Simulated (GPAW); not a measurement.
# MoW (Cmmm) in GPAW: settings compared

The runs below take MoW through relaxation of cell and atoms, with PBEsol, PBEsol+D3.

All numbers are computed with GPAW 26.7.0; they aren't measurements. Logs are shortened: lines on timing, memory, paths and dates and some standing lists are left out, and cuts for length are marked. The log counts tension as positive stress, the text compression.

## 1. The crystal as given

The structure is orthorhombic, space group Cmmm (No. 65). The conventional cell has a = 3.159 Å, b = 4.469 Å, c = 4.487 Å, α = 90.00°, β = 90.00°, γ = 90.00°. W (site symmetry mmm) is surrounded by 4 W at 2.74 Å and 4 Mo at 2.74 Å. Around Mo (site symmetry mmm) lie 4 Mo at 2.74 Å and 4 W at 2.74 Å.

The cell comes from a database or a generator and needn't be the stable form of this composition.

## 2. Relaxation of cell and atoms, PBEsol

Contents of run.py:

```python
from ase import Atoms
from ase.filters import FrechetCellFilter
from ase.io import write
from ase.optimize import BFGS
from gpaw import GPAW, PW, setup_paths

setup_paths.insert(0, '.')

atoms = Atoms(['W', 'Mo'],
              cell=[[1.5792827, -2.23429939, 0.0],
                    [1.5792827, 2.23429939, 0.0],
                    [0.0, 0.0, 4.48659404]],
              scaled_positions=[[0.5, 0.5, 0.5],
                                [0.0, 0.0, 0.0]],
              pbc=True)

calc = GPAW(mode=PW(600),
            xc='PBEsol',
            kpts={'size': (8, 8, 5), 'gamma': True},
            occupations={'name': 'fermi-dirac', 'width': 0.05},
            nbands=27,
            convergence={'density': 1e-05, 'forces': 0.0001},
            maxiter=150,
            txt='gpaw.txt')
atoms.calc = calc
opt = BFGS(FrechetCellFilter(atoms), trajectory='relax.traj', logfile='-')
done = opt.run(fmax=0.02, steps=60)
calc.write('gs.gpw')
write('result.traj', atoms)
print('Converged:', done)
print('Cell:', atoms.cell.cellpar().round(4))
print('Volume:', round(atoms.get_volume(), 4))
print(atoms.get_scaled_positions().round(5))
```

Potentials or basis: PAW data sets generated in the run's folder for this functional, pw.

Launch:

```sh
gpaw-setup -f PBEsol Mo W
OMP_NUM_THREADS=1 python run.py
```

gpaw.txt:

```text
__  _  _
 | _ |_)|_||  |
 |__||  | ||/\| - 26.7.0

Input parameters:
  mode=PW(ecut=600.0),
  convergence={'density': 1e-05, 'forces': 0.0001},
  kpts=MonkhorstPack(size=(8, 8, 5), gamma=True),
  maxiter=150,
  nbands=27,
  occupations=Occupations(name='fermi-dirac', width=0.05),
  xc=XC(name='PBEsol')

Diagonalizing LCAO Hamiltonian
Converting LCAO to pw mode

           W

       Mo

Atoms  # Å, Bohr magnetons
|   | symbol |        x |        y |        z |    initial magnetic moments |
|---|--------|----------|----------|----------|-----------------------------|
| 0 |      W | 1.579283 | 0.000000 | 2.243297 | ( 0.0000,  0.0000,  0.0000) |
| 1 |     Mo | 0.000000 | 0.000000 | 0.000000 | ( 0.0000,  0.0000,  0.0000) |

Unit cell  # Å
| periodic |        x |         y |        z |  lengths |     angles |
|----------|----------|-----------|----------|----------|------------|
|      yes | 1.579283 | -2.234299 | 0.000000 | 2.736097 |  90.000000 |
|      yes | 1.579283 |  2.234299 | 0.000000 | 2.736097 |  90.000000 |
|      yes | 0.000000 |  0.000000 | 4.486594 | 4.486594 | 109.491928 |

Number of symmetries: 8
Symmetry operations  # r_c * U_cc + t_c -> r_c
|   | kind |            matrix            |
|---|------|------------------------------|
| 0 |  E   |  1, 0, 0,  0, 1, 0,  0, 0, 1 |
| 1 |  σ   |  1, 0, 0,  0, 1, 0,  0, 0,-1 |
| 2 |  σ   |  0, 1, 0,  1, 0, 0,  0, 0, 1 |
| 3 |  C2  |  0, 1, 0,  1, 0, 0,  0, 0,-1 |
| 4 |  σ   |  0,-1, 0, -1, 0, 0,  0, 0, 1 |
| 5 |  C2  |  0,-1, 0, -1, 0, 0,  0, 0,-1 |
| 6 |  C2  | -1, 0, 0,  0,-1, 0,  0, 0, 1 |
| 7 |  i   | -1, 0, 0,  0,-1, 0,  0, 0,-1 |
[... 187 lines left out ...]
|         20 |        25.048 |     0.000 |
|         21 |        25.736 |     0.000 |
|        ... |               |           |
|         26 |        36.542 |     0.000 |

No gap
No difference between direct/indirect transitions

Stress tensor  # eV/Ang^3
|        x |        y |        z |
|----------|----------|----------|
| 0.036005 | 0.000000 | 0.000000 |
| 0.000000 | 0.027365 | 0.000000 |
| 0.000000 | 0.000000 | 0.047319 |

Forces  # eV/Ang
|       x |       y |       z |
|---------|---------|---------|
| 0.00000 | 0.00000 | 0.00000 |  # W    0
| 0.00000 | 0.00000 | 0.00000 |  # Mo   1

Interpolating wave functions to new cell

           W

       Mo

Atoms  # Å, Bohr magnetons
|   | symbol |        x |        y |        z |    initial magnetic moments |
|---|--------|----------|----------|----------|-----------------------------|
| 0 |      W | 1.572866 | 0.000000 | 2.231325 | ( 0.0000,  0.0000,  0.0000) |
| 1 |     Mo | 0.000000 | 0.000000 | 0.000000 | ( 0.0000,  0.0000,  0.0000) |

Unit cell  # Å
| periodic |        x |         y |        z |  lengths |     angles |
|----------|----------|-----------|----------|----------|------------|
|      yes | 1.572866 | -2.227396 | 0.000000 | 2.726756 |  90.000000 |
|      yes | 1.572866 |  2.227396 | 0.000000 | 2.726756 |  90.000000 |
|      yes | 0.000000 |  0.000000 | 4.462651 | 4.462651 | 109.544694 |

Number of symmetries: 8
Symmetry operations  # r_c * U_cc + t_c -> r_c
|   | kind |            matrix            |
|---|------|------------------------------|
| 0 |  E   |  1, 0, 0,  0, 1, 0,  0, 0, 1 |
| 1 |  σ   |  1, 0, 0,  0, 1, 0,  0, 0,-1 |
| 2 |  σ   |  0, 1, 0,  1, 0, 0,  0, 0, 1 |
| 3 |  C2  |  0, 1, 0,  1, 0, 0,  0, 0,-1 |
| 4 |  σ   |  0,-1, 0, -1, 0, 0,  0, 0, 1 |
| 5 |  C2  |  0,-1, 0, -1, 0, 0,  0, 0,-1 |
| 6 |  C2  | -1, 0, 0,  0,-1, 0,  0, 0, 1 |
| 7 |  i   | -1, 0, 0,  0,-1, 0,  0, 0,-1 |
[... 135 lines left out ...]
SCF iterations
|iter     | |      energy | eigst |  dens |force |
|---------|-|-------------|-------|-------|------|
|iter:   1| |  -24.527218 | -1.75 |       |      |
|iter:   2| |  -24.525056 | -4.28 | -2.18 |      |
|iter:   3| |  -24.518917c| -3.81 | -2.23 |      |
|iter:   4| |  -24.517581c| -4.53 | -2.56 |      |
|iter:   5| |  -24.517767c| -5.87 | -3.18 |      |
|iter:   6| |  -24.517877c| -6.28 | -3.39 |      |
|iter:   7| |  -24.517878c| -8.01c| -4.38 |      |
|iter:   8| |  -24.517878c| -8.09c| -5.02c|      |
|iter:   9| |  -24.517878c| -9.18c| -5.75c| -infc|

Converged in 9 steps
Energy contributions relative to reference atoms: (reference = -548717.482408)

Energy contributions:
  Kinetic:          -8.157629
  Coulomb:           0.913735
  Zero:             -0.291698
  External:          0.000000
  Xc:              -16.978442
  Entropy:          -0.007686
  Spinorbit:         0.000000
  ----------------------------
  Free energy:     -24.521721
  Extrapolated:    -24.517878
[... 23 lines left out ...]
|         20 |        25.491 |     0.000 |
|         21 |        25.968 |     0.000 |
|        ... |               |           |
|         26 |        36.840 |     0.000 |

No gap
No difference between direct/indirect transitions

Stress tensor  # eV/Ang^3
|        x |        y |        z |
|----------|----------|----------|
| 0.013280 | 0.000000 | 0.000000 |
| 0.000000 | 0.007059 | 0.000000 |
| 0.000000 | 0.000000 | 0.024330 |

Forces  # eV/Ang
|       x |       y |       z |
|---------|---------|---------|
| 0.00000 | 0.00000 | 0.00000 |  # W    0
| 0.00000 | 0.00000 | 0.00000 |  # Mo   1

Interpolating wave functions to new cell
[... 5 lines left out ...]
Atoms  # Å, Bohr magnetons
|   | symbol |         x |         y |        z |    initial magnetic moments |
|---|--------|-----------|-----------|----------|-----------------------------|
| 0 |      W |  1.568663 | -0.000000 | 2.220551 | ( 0.0000,  0.0000,  0.0000) |
| 1 |     Mo | -0.000000 |  0.000000 | 0.000000 | ( 0.0000,  0.0000,  0.0000) |

Unit cell  # Å
| periodic |         x |         y |        z |  lengths |     angles |
|----------|-----------|-----------|----------|----------|------------|
|      yes |  1.568663 | -2.224171 | 0.000000 | 2.721698 |  90.000000 |
|      yes |  1.568663 |  2.224171 | 0.000000 | 2.721698 |  90.000000 |
|      yes | -0.000000 | -0.000000 | 4.441102 | 4.441102 | 109.610894 |

Number of symmetries: 8
Symmetry operations  # r_c * U_cc + t_c -> r_c
|   | kind |            matrix            |
|---|------|------------------------------|
| 0 |  E   |  1, 0, 0,  0, 1, 0,  0, 0, 1 |
| 1 |  σ   |  1, 0, 0,  0, 1, 0,  0, 0,-1 |
| 2 |  σ   |  0, 1, 0,  1, 0, 0,  0, 0, 1 |
| 3 |  C2  |  0, 1, 0,  1, 0, 0,  0, 0,-1 |
| 4 |  σ   |  0,-1, 0, -1, 0, 0,  0, 0, 1 |
| 5 |  C2  |  0,-1, 0, -1, 0, 0,  0, 0,-1 |
| 6 |  C2  | -1, 0, 0,  0,-1, 0,  0, 0, 1 |
| 7 |  i   | -1, 0, 0,  0,-1, 0,  0, 0,-1 |
[... 185 lines left out ...]
|         20 |        25.837 |     0.000 |
|         21 |        26.121 |     0.000 |
|        ... |               |           |
|         26 |        37.033 |     0.000 |

No gap
No difference between direct/indirect transitions

Stress tensor  # eV/Ang^3
|         x |         y |        z |
|-----------|-----------|----------|
| -0.003421 |  0.000000 | 0.000000 |
|  0.000000 | -0.006941 | 0.000000 |
|  0.000000 |  0.000000 | 0.005632 |

Forces  # eV/Ang
|       x |       y |       z |
|---------|---------|---------|
| 0.00000 | 0.00000 | 0.00000 |  # W    0
| 0.00000 | 0.00000 | 0.00000 |  # Mo   1

Interpolating wave functions to new cell
[... 5 lines left out ...]
Atoms  # Å, Bohr magnetons
|   | symbol |         x |         y |        z |    initial magnetic moments |
|---|--------|-----------|-----------|----------|-----------------------------|
| 0 |      W |  1.568904 | -0.000000 | 2.218228 | ( 0.0000,  0.0000,  0.0000) |
| 1 |     Mo | -0.000000 |  0.000000 | 0.000000 | ( 0.0000,  0.0000,  0.0000) |

Unit cell  # Å
| periodic |         x |         y |         z |  lengths |     angles |
|----------|-----------|-----------|-----------|----------|------------|
|      yes |  1.568904 | -2.225622 | -0.000000 | 2.723023 |  90.000000 |
|      yes |  1.568904 |  2.225622 | -0.000000 | 2.723023 |  90.000000 |
|      yes | -0.000000 | -0.000000 |  4.436456 | 4.436456 | 109.637826 |

Number of symmetries: 8
Symmetry operations  # r_c * U_cc + t_c -> r_c
|   | kind |            matrix            |
|---|------|------------------------------|
| 0 |  E   |  1, 0, 0,  0, 1, 0,  0, 0, 1 |
| 1 |  σ   |  1, 0, 0,  0, 1, 0,  0, 0,-1 |
| 2 |  σ   |  0, 1, 0,  1, 0, 0,  0, 0, 1 |
| 3 |  C2  |  0, 1, 0,  1, 0, 0,  0, 0,-1 |
| 4 |  σ   |  0,-1, 0, -1, 0, 0,  0, 0, 1 |
| 5 |  C2  |  0,-1, 0, -1, 0, 0,  0, 0,-1 |
| 6 |  C2  | -1, 0, 0,  0,-1, 0,  0, 0, 1 |
| 7 |  i   | -1, 0, 0,  0,-1, 0,  0, 0,-1 |
[... 185 lines left out ...]
|         20 |        25.869 |     0.000 |
|         21 |        26.112 |     0.000 |
|        ... |               |           |
|         26 |        37.017 |     0.000 |

No gap
No difference between direct/indirect transitions

Stress tensor  # eV/Ang^3
|         x |         y |        z |
|-----------|-----------|----------|
| -0.003548 |  0.000000 | 0.000000 |
|  0.000000 | -0.006336 | 0.000000 |
|  0.000000 |  0.000000 | 0.003830 |

Forces  # eV/Ang
|       x |       y |       z |
|---------|---------|---------|
| 0.00000 | 0.00000 | 0.00000 |  # W    0
| 0.00000 | 0.00000 | 0.00000 |  # Mo   1

Interpolating wave functions to new cell
[... 5 lines left out ...]
Atoms  # Å, Bohr magnetons
|   | symbol |         x |         y |        z |    initial magnetic moments |
|---|--------|-----------|-----------|----------|-----------------------------|
| 0 |      W |  1.570884 | -0.000000 | 2.209824 | ( 0.0000,  0.0000,  0.0000) |
| 1 |     Mo | -0.000000 |  0.000000 | 0.000000 | ( 0.0000,  0.0000,  0.0000) |

Unit cell  # Å
| periodic |         x |         y |         z |  lengths |     angles |
|----------|-----------|-----------|-----------|----------|------------|
|      yes |  1.570884 | -2.232975 | -0.000000 | 2.730175 |  90.000000 |
|      yes |  1.570884 |  2.232975 |  0.000000 | 2.730175 |  90.000000 |
|      yes | -0.000000 | -0.000000 |  4.419649 | 4.419649 | 109.747721 |

Number of symmetries: 8
Symmetry operations  # r_c * U_cc + t_c -> r_c
|   | kind |            matrix            |
|---|------|------------------------------|
| 0 |  E   |  1, 0, 0,  0, 1, 0,  0, 0, 1 |
| 1 |  σ   |  1, 0, 0,  0, 1, 0,  0, 0,-1 |
| 2 |  σ   |  0, 1, 0,  1, 0, 0,  0, 0, 1 |
| 3 |  C2  |  0, 1, 0,  1, 0, 0,  0, 0,-1 |
| 4 |  σ   |  0,-1, 0, -1, 0, 0,  0, 0, 1 |
| 5 |  C2  |  0,-1, 0, -1, 0, 0,  0, 0,-1 |
| 6 |  C2  | -1, 0, 0,  0,-1, 0,  0, 0, 1 |
| 7 |  i   | -1, 0, 0,  0,-1, 0,  0, 0,-1 |
[... 185 lines left out ...]
|         20 |        25.943 |     0.000 |
|         21 |        26.038 |     0.000 |
|        ... |               |           |
|         26 |        36.907 |     0.000 |

No gap
No difference between direct/indirect transitions

Stress tensor  # eV/Ang^3
|         x |         y |         z |
|-----------|-----------|-----------|
| -0.000670 |  0.000000 |  0.000000 |
|  0.000000 | -0.000857 |  0.000000 |
|  0.000000 |  0.000000 | -0.000340 |

Forces  # eV/Ang
|        x |       y |       z |
|----------|---------|---------|
| -0.00000 | 0.00000 | 0.00000 |  # W    0
|  0.00000 | 0.00000 | 0.00000 |  # Mo   1

# Writing to gs.gpw (mode='')
```

Run time: 59 s. Hardware: 1 thread of AMD EPYC 9R45 (Zen 5), shared host; peak memory 0.26 GiB.

Results:

| Item | Value |
| --- | --- |
| Free energy | -24.5253 eV |
| Relaxed volume | 15.50 Å³/atom |
| Relaxed cell | a = 2.730 Å, b = 2.730 Å, c = 4.420 Å, α = 90.00°, β = 90.00°, γ = 109.75° |
| Space group after relaxing (to 0.05 Å) | Cmmm (No. 65) |
| Energy gained by relaxing | 7.0 meV/atom |
| Ionic steps | 5 |
| Pressure after relaxing | 0.1 GPa |
| Band gap on the k mesh | none (metal or under the smearing width) |

The path:
```
step  energy change (eV)  largest force (eV/Å)  pressure (GPa)  volume (Å³)
   1              0.0000                0.0000           -5.91        31.66
   2             -0.0107                0.0000           -2.39        31.27
   3             -0.0131                0.0000            0.25        30.99
   4             -0.0134                0.0000            0.32        30.98
   5             -0.0139                0.0000            0.10        31.01
```

Final structure:
```
CELL_PARAMETERS angstrom
1.57088 -2.23298 0.00000
1.57088 2.23298 0.00000
0.00000 0.00000 4.41965
ATOMIC_POSITIONS crystal
W 0.50000 0.50000 0.50000
Mo 0.00000 0.00000 0.00000
```

Caveat: the real-space grid changes only in steps as the cell moves.

## 3. Relaxation of cell and atoms, PBEsol+D3

run.py, as its differences from that of step 2:

```diff
@@ -1,2 +1,3 @@
 from ase import Atoms
+from ase.calculators.mixing import SumCalculator
 from ase.filters import FrechetCellFilter
@@ -4,2 +5,3 @@
 from ase.optimize import BFGS
+from dftd3.ase import DFTD3
 from gpaw import GPAW, PW, setup_paths
@@ -24,3 +26,3 @@
             txt='gpaw.txt')
-atoms.calc = calc
+atoms.calc = SumCalculator([calc, DFTD3(method='pbesol', damping='d3zero')])
 opt = BFGS(FrechetCellFilter(atoms), trajectory='relax.traj', logfile='-')
```

Potentials or basis: PAW data sets generated in the run's folder for this functional, pw.

Launch:

```sh
gpaw-setup -f PBEsol Mo W
OMP_NUM_THREADS=1 python run.py
```

gpaw.txt:

```text
__  _  _
 | _ |_)|_||  |
 |__||  | ||/\| - 26.7.0

Input parameters:
  mode=PW(ecut=600.0),
  convergence={'density': 1e-05, 'forces': 0.0001},
  kpts=MonkhorstPack(size=(8, 8, 5), gamma=True),
  maxiter=150,
  nbands=27,
  occupations=Occupations(name='fermi-dirac', width=0.05),
  xc=XC(name='PBEsol')

Diagonalizing LCAO Hamiltonian
Converting LCAO to pw mode

           W

       Mo

Atoms  # Å, Bohr magnetons
|   | symbol |        x |        y |        z |    initial magnetic moments |
|---|--------|----------|----------|----------|-----------------------------|
| 0 |      W | 1.579283 | 0.000000 | 2.243297 | ( 0.0000,  0.0000,  0.0000) |
| 1 |     Mo | 0.000000 | 0.000000 | 0.000000 | ( 0.0000,  0.0000,  0.0000) |

Unit cell  # Å
| periodic |        x |         y |        z |  lengths |     angles |
|----------|----------|-----------|----------|----------|------------|
|      yes | 1.579283 | -2.234299 | 0.000000 | 2.736097 |  90.000000 |
|      yes | 1.579283 |  2.234299 | 0.000000 | 2.736097 |  90.000000 |
|      yes | 0.000000 |  0.000000 | 4.486594 | 4.486594 | 109.491928 |

[... 720 lines left out ...]
| 1 |  σ   |  1, 0, 0,  0, 1, 0,  0, 0,-1 |
| 2 |  σ   |  0, 1, 0,  1, 0, 0,  0, 0, 1 |
| 3 |  C2  |  0, 1, 0,  1, 0, 0,  0, 0,-1 |
| 4 |  σ   |  0,-1, 0, -1, 0, 0,  0, 0, 1 |
| 5 |  C2  |  0,-1, 0, -1, 0, 0,  0, 0,-1 |
| 6 |  C2  | -1, 0, 0,  0,-1, 0,  0, 0, 1 |
| 7 |  i   | -1, 0, 0,  0,-1, 0,  0, 0,-1 |
[... 192 lines left out ...]
Stress tensor  # eV/Ang^3
|         x |         y |         z |
|-----------|-----------|-----------|
| -0.052247 | -0.000000 |  0.000000 |
| -0.000000 | -0.050868 |  0.000000 |
|  0.000000 |  0.000000 | -0.039930 |

Forces  # eV/Ang
|        x |       y |       z |
|----------|---------|---------|
|  0.00000 | 0.00000 | 0.00000 |  # W    0
| -0.00000 | 0.00000 | 0.00000 |  # Mo   1

Interpolating wave functions to new cell

           W
[... 221 lines left out ...]
Stress tensor  # eV/Ang^3
|         x |         y |         z |
|-----------|-----------|-----------|
| -0.049605 |  0.000000 |  0.000000 |
|  0.000000 | -0.045109 | -0.000000 |
|  0.000000 | -0.000000 | -0.042965 |

Forces  # eV/Ang
|        x |       y |       z |
|----------|---------|---------|
| -0.00000 | 0.00000 | 0.00000 |  # W    0
|  0.00000 | 0.00000 | 0.00000 |  # Mo   1

Interpolating wave functions to new cell

           W
[... 227 lines left out ...]
Forces  # eV/Ang
|       x |       y |       z |
|---------|---------|---------|
| 0.00000 | 0.00000 | 0.00000 |  # W    0
| 0.00000 | 0.00000 | 0.00000 |  # Mo   1

# Writing to gs.gpw (mode='')
```

Wall time 63 s (1 thread of AMD EPYC 9R45 (Zen 5), shared host); peak memory 0.3 GiB.

Results:

| Item | Value |
| --- | --- |
| Free energy | -25.5361 eV |
| Relaxed volume | 15.14 Å³/atom |
| Relaxed cell | a = 2.708 Å, b = 2.708 Å, c = 4.390 Å, α = 90.00°, β = 90.00°, γ = 109.78° |
| Space group after relaxing (to 0.05 Å) | Cmmm (No. 65) |
| Energy gained by relaxing | 29.0 meV/atom |
| Ionic steps | 6 |
| Pressure after relaxing | 0.0 GPa |
| Band gap on the k mesh | none (metal or under the smearing width) |
| Dispersion energy per atom | -0.514 eV |

Stress tensor (GPa, compression positive):
```
 0.02  0.00  0.00
 0.00 -0.06  0.00
 0.00  0.00 -0.06
```

Step by step:
```tsv
step	energy change (eV)	largest force (eV/Å)	pressure (GPa)	volume (Å³)
1	0.0000	0.0000	-12.74	31.66
2	-0.0481	0.0000	-5.30	30.82
3	-0.0574	0.0000	0.37	30.25
4	-0.0576	0.0000	0.14	30.27
5	-0.0580	0.0000	-0.13	30.30
6	-0.0580	0.0000	-0.03	30.29
```

Final structure:
```xyz
2
Lattice="1.5573 -2.2151 0.0000 1.5573 2.2151 0.0000 0.0000 0.0000 4.3901" Properties=species:S:1:pos:R:3 pbc="T T T"
W     1.5573    0.0000    2.1951
Mo    0.0000    0.0000    0.0000
```

Caveat: the real-space grid changes only in steps as the cell moves; pairwise dispersion overbinds metals, which lowers pressure and volume.
